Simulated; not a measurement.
Crystal: LuSb.

```
Lu Sb
1.0
     0.00000    3.03933    3.03933
     3.03933    0.00000    3.03933
     3.03933    3.03933    0.00000
Lu Sb
1 1
Direct
  0.00000 0.00000 0.00000
  0.50000 0.50000 0.50000
```

The cell is a database's computed one.

Base run:

- Program: an electronic-structure code
- Functional: PBEsol
- Potentials or basis: built-in PAW
- Cutoff: 420 eV (not typed: the program's choice for these potentials)
- k mesh: 8 × 8 × 8
- Occupations: gaussian, width 0.1 eV
- Spin: no spin polarisation

Its results: band gap on the k mesh none (metal or under the smearing width); pressure -2.5 GPa.

Task: The run is repeated on the same cell with these changes: functional from PBEsol to PBE. What comes out?

Result: Band gap on the k mesh none (metal or under the smearing width); pressure 0.5 GPa.

PBE binds less tightly than PBEsol, so the same cell stands under more pressure.

Caveats: the PAW data sets come from PBE, with cores solved anew for the run's functional, which leaves a small shift of forces and pressure (some runs).

Wall-clock times with 2 atoms in the input: PBE single point, 2.5 s; PBEsol single point, 2.8 s. They ran on one thread of Intel Xeon at 2.3 GHz. Each time covers all that its run computed. The hosts were shared, and the program was a development build.
